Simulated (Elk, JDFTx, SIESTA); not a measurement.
**CdTe: programs and potentials compared**

```
Te Cd
1.0
     0.00000    3.20500    3.20500
     3.20500    0.00000    3.20500
     3.20500    3.20500    0.00000
Te Cd
1 1
Direct
  0.75000 0.75000 0.75000
  0.00000 0.00000 0.00000
```

Alike in all runs: task equation of state; functional PBEsol; k mesh 7 × 7 × 7; occupations fermi-dirac, width 0.05 eV; no spin polarisation; no spin-orbit coupling.

```tsv
program and potentials	plane-wave cutoff (eV)	notes	equilibrium volume (Å³/atom)	bulk modulus (GPa)
Elk, all-electron APW+lo, large basis	-	-	?	?
JDFTx, PseudoDojo-SR-PBEsol-0.4.1-standard with smoothed tails	1388	-	34.23	41.3
SIESTA, files PseudoDojo sr-pbesol-0.4.1-standard, DZP (energy shift 0.003 Ry; two zetas on semicore shells)	-	atomic basis	33.93	46.7
```

**Question.** Estimate from the other rows what the run with Elk, all-electron APW+lo, large basis gave.

**Answer.** Equilibrium volume 34.18 Å³/atom; bulk modulus 40.9 GPa. The other rows, which needn't bracket it: equilibrium volume 33.93 to 34.23; bulk modulus 41.3 to 46.7.

Wall time of the runs with 2 atoms in the input, where recorded: PBEsol equation of state in SIESTA, 3.2 min on one thread of Intel Xeon Platinum 8488C (Sapphire Rapids). The hosts were shared with other jobs, which can slow a run.
